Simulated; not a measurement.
# KCl: a phonon run

Aim: a sound phonon run of KCl. The structure is shown as the input types it.

Method: DFT, LDA, PAW with the program's default frozen-core files, scalar-relativistic; harmonic phonons by linear response.

## Step 1: The starting structure

Symmetry: Fm-3m, No. 225, cubic system. Conventional cell: a = 11.487 Å, b = 11.487 Å, c = 11.487 Å, α = 90.00°, β = 90.00°, γ = 90.00°.

As a file:

```
K Cl
1.0
     0.00000    5.74351    5.74351
     5.74351    0.00000    5.74351
     5.74351    5.74351    0.00000
K Cl
1 1
Direct
  0.00000 0.00000 0.00000
  0.50000 0.50000 0.50000
```

## Step 2: The run

input.yaml reads:

```yaml
crystal:
  lattice:
    - [0.0, 5.7435088, 5.7435088]
    - [5.7435088, 0.0, 5.7435088]
    - [5.7435088, 5.7435088, 0.0]
  atoms:
    - { symbol: K, position: [0.0, 0.0, 0.0] }
    - { symbol: Cl, position: [0.5, 0.5, 0.5] }
kpoints:
  mp_grid: { grid: [6, 6, 6] }
scf:
  occupations: { method: fixed }
  max_iter: 100
hamiltonian:
  xc: lda
  pseudopotentials: { kind: paw }
phonons:
  method: dfpt
  dielectric: true
  rigid_motions: translations
```

Started as:

```
> dft run input.yaml --threads 2 --pin off --max-ram 5120MiB --backend cpu --events-out ev --progress --plain --runs-dir out
```

What happens when this is run?

This run ends as converged. Convergence says nothing about whether the input makes sense.

The structure is inflated by the factor 1.89 between bohr and ångström. The shortest distance in the input is 5.74 Å, between atoms 1 (K) and 2 (Cl).

The cure: divide the lengths by 1.8897.

Timing: of two timed runs behind this, the shorter took 3.9 s of wall time and the longer 50 s, on 2 threads of Arm Neoverse V2. Among them: LDA phonon run, 3.9 s. The hosts were shared, so the times are rough. The program was a development build.
